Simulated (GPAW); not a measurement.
Crystal: FeSi2 (Linzhiite).

```
CELL_PARAMETERS angstrom
2.68400 0.00000 0.00000
0.00000 2.68400 0.00000
0.00000 0.00000 5.12800
ATOMIC_POSITIONS crystal
Fe 0.00000 0.00000 0.00000
Si 0.50000 0.50000 0.73000
Si 0.50000 0.50000 0.27000
```

| Quantity | Value |
| --- | --- |
| Program | GPAW 26.7.0 |
| Task | relaxation of cell and atoms |
| Functional | PBEsol |
| Dispersion | D3(BJ)+ATM |
| Potentials or basis | PAW data sets generated in the run's folder for this functional |
| Cutoff | 600 eV |
| Basis | pw |
| k mesh | 7 × 7 × 4 |
| Occupations | fermi-dirac, width 0.05 eV |
| Spin | collinear spin, ferromagnetic start |
| Starting moments | [3.0, 0.0, 0.0] μB |

At the start: pressure -3.3 GPa; volume 12.31 Å³/atom.

Where does the relaxation end?

Over 5 steps the energy falls by 4.6 meV/atom and the volume is 12.08 Å³/atom (-1.9 %); space group P4/mmm (No. 123, to 0.05 Å); moment 0.11 μB per cell.

Step by step:
| step | energy change (eV) | largest force (eV/Å) | pressure (GPa) | volume (Å³) |
| --- | --- | --- | --- | --- |
| 1 | 0.0000 | 0.4032 | -3.35 | 36.94 |
| 2 | -0.0066 | 0.2372 | -2.85 | 36.81 |
| 3 | -0.0128 | 0.1167 | -1.09 | 36.42 |
| 4 | -0.0133 | 0.0724 | -0.74 | 36.37 |
| 5 | -0.0137 | 0.0014 | 0.00 | 36.25 |

Final structure:
```yaml
crystal:
  lattice:
    - [2.67058, 0.00000, 0.00000]
    - [0.00000, 2.67058, 0.00000]
    - [0.00000, 0.00000, 5.08306]
  atoms:
    - { symbol: Fe, position: [0.00000, 0.00000, 0.00000] }
    - { symbol: Si, position: [0.50000, 0.50000, 0.72716] }
    - { symbol: Si, position: [0.50000, 0.50000, 0.27284] }
```

Caveat: each step starts from the last one's moments, so a moment once lost doesn't come back; the real-space grid changes only in steps as the cell moves; pairwise dispersion overbinds metals, which lowers pressure and volume.

The GPAW run behind this (3 atoms in its input) needed 4.2 min on one thread of Intel Xeon at 2.5 GHz (Skylake/Cascade Lake). The host was shared with other jobs, which can slow a run.
